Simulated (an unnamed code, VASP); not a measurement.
## Two plane-wave programs on TaS2

Contents of INCAR:

```
SYSTEM = TaS2
PREC = Accurate
ENCUT = 520
EDIFF = 1E-6
ISMEAR = 0
SIGMA = 0.1
LREAL = .FALSE.
LASPH = .TRUE.
NELM = 100
ALGO = Fast
ISIF = 2
LWAVE = .FALSE.
LCHARG = .FALSE.
LDIPOL = .TRUE.
IDIPOL = 3
DIPOL = 0.5 0.5 0.395
GGA = PE
IVDW = 12
NBANDS = 32
```

File KPOINTS:

```
regular mesh
0
G
  12 12 1
  0 0 0
```

File POSCAR:

```
TaS2
1.0
    3.3435339131      0.0000000000      0.0000000000
   -1.6717669565      2.8955853071      0.0000000000
    0.0000000000      0.0000000000     23.6702361701
S Ta
4 2
Direct
    0.6666666667      0.3333333333      0.1901121716
    0.3333333333      0.6666666667      0.3204496157
    0.3333333333      1.1666666667      0.4700045240
    0.0000000000      1.5000000000      0.6003419682
    0.0000000000      0.0000000000      0.2552808937
   -0.3333333333      0.8333333333      0.5351732461
```

Input for the unnamed code:

```yaml
crystal:
  lattice:
    - [3.3435339131, 0.0, 0.0]
    - [-1.6717669565, 2.8955853071, 0.0]
    - [0.0, 0.0, 23.6702361701]
  atoms:
    - { symbol: S, position: [0.6666666667, 0.3333333333, 0.1901121716] }
    - { symbol: Ta, position: [0.0, 0.0, 0.2552808937] }
    - { symbol: S, position: [0.3333333333, 0.6666666667, 0.3204496157] }
    - { symbol: S, position: [0.3333333333, 1.1666666667, 0.470004524] }
    - { symbol: Ta, position: [-0.3333333333, 0.8333333333, 0.5351732461] }
    - { symbol: S, position: [0.0, 1.5, 0.6003419682] }
basis:
  ecutwfc: 420
kpoints:
  mp_grid: { grid: [12, 12, 1] }
hamiltonian:
  xc: pbe
  dispersion: d3bj
scf:
  occupations: { method: gaussian, width: 0.1 }
output:
  forces: true
  eigenvalues: true
efield:
  axis: 3
  dipole_correction: true
  ramp_width: 0.04
```

Alike in both runs: task single point; functional PBE; dispersion D3(BJ); k mesh 12 × 12 × 1; occupations gaussian, width 0.1 eV; no spin polarisation.

|  | VASP | unnamed code |
| --- | --- | --- |
| version | VASP 6.6.1 | unnamed code |
| potentials or method | VASP PAW PBE potentials, release 64 (S, Ta_pv) | scalar-relativistic, plane waves, PAW |
| plane-wave cutoff (eV) | 520 | 420 |
| valence electrons in the cell | 46 | 50 |

```csv
,VASP,unnamed code,unnamed code less VASP
gap on the k mesh at the Fermi level (eV),none,none,-
rms of the force components (eV/Å),0.032,0.032,-0.0007
"work function, face that differs most (eV)",4.93,5.04,+0.109
```

A gap of «none» marks a metal or a gap that the smearing closes. The two sets of potentials don't hold the same shells in valence.

Spin-orbit coupling is left out, which matters for the levels of Ta.
